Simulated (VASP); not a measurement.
Crystal: BiClO.

```
Bi Cl O
1.0
     3.88551    0.00000    0.00000
     0.00000    3.88551    0.00000
     0.00000    0.00000    7.34890
Bi Cl O
2 2 2
Cartesian
  0.0000 1.9428 4.9308
  1.9428 0.0000 2.4181
  1.9428 0.0000 6.2671
  0.0000 1.9428 1.0818
  1.9428 1.9428 3.6745
  0.0000 0.0000 3.6745
```

* Program: VASP 6.6.1
* Task: relaxation of cell and atoms
* Functional: revPBE
* Dispersion: D3
* Potentials or basis: VASP PAW PBE potentials, release 64 (Bi_d, Cl, O)
* Cutoff: 600 eV
* k mesh: 7 × 7 × 4
* Occupations: fermi-dirac, width 0.05 eV
* Spin: no spin polarisation

At the start: pressure 4.1 GPa; volume 18.49 Å³/atom.

Question: How do energy, volume and symmetry change on relaxing?

Answer: Over 19 steps the energy falls by 10.6 meV/atom and the volume is 19.44 Å³/atom (+5.2 %); space group P4/nmm (No. 129, to 0.05 Å).

The path:
| step | energy change (eV) | largest force (eV/Å) | pressure (GPa) | volume (Å³) |
| --- | --- | --- | --- | --- |
| 1 | 0.0000 | 0.5117 | 4.11 | 110.95 |
| 2 | -0.0202 | 0.6619 | -2.64 | 118.75 |
| 3 | -0.0587 | 0.1684 | 0.15 | 115.14 |
| 4 | -0.0587 | 0.1564 | 0.21 | 115.06 |
| 5 | -0.0608 | 0.0698 | 0.13 | 115.45 |
| 6 | -0.0614 | 0.0526 | 0.05 | 115.83 |
| 7 | -0.0620 | 0.0480 | -0.04 | 116.06 |
| 8 | -0.0628 | 0.0385 | -0.24 | 116.55 |
| 9 | -0.0632 | 0.0300 | -0.12 | 116.47 |
| 10 | -0.0635 | 0.0204 | 0.13 | 116.32 |
| 11 | -0.0635 | 0.0173 | 0.12 | 116.33 |
| 12 | -0.0636 | 0.0105 | 0.10 | 116.41 |
| 13 | -0.0637 | 0.0168 | 0.05 | 116.63 |
| 14 | -0.0637 | 0.0086 | 0.06 | 116.55 |
| 15 | -0.0637 | 0.0039 | 0.07 | 116.52 |
| 16 | -0.0637 | 0.0044 | 0.07 | 116.53 |
| 17 | -0.0637 | 0.0061 | 0.07 | 116.54 |
| 18 | -0.0637 | 0.0104 | 0.00 | 116.64 |
| 19 | -0.0637 | 0.0097 | -0.01 | 116.66 |

Final structure:
```yaml
crystal:
  lattice:
    - [3.93709, 0.00000, 0.00000]
    - [0.00000, 3.93709, 0.00000]
    - [0.00000, 0.00000, 7.52639]
  atoms:
    - { symbol: Bi, position: [0.00000, 0.50000, 0.66970] }
    - { symbol: Bi, position: [0.50000, 0.00000, 0.33030] }
    - { symbol: Cl, position: [0.50000, 0.00000, 0.84971] }
    - { symbol: Cl, position: [0.00000, 0.50000, 0.15029] }
    - { symbol: O, position: [0.50000, 0.50000, 0.50000] }
    - { symbol: O, position: [0.00000, 0.00000, 0.50000] }
```

The cell as given is a measured one (18.49 Å³/atom); revPBE+D3 puts the equilibrium volume +5.2 % from it, thermal expansion not counted.

Caveat: the PAW data sets were made with another functional, which shifts forces and pressure a little.

Timing: the revPBE+D3 cell relaxation behind this (6 atoms in its input) needed 12 min of wall time on one MPI rank of AMD EPYC 9R14 (Zen 4). Launch command: `mpirun -np 1 vasp_std > vasp.out`. The host was shared with other jobs, which can slow a run.
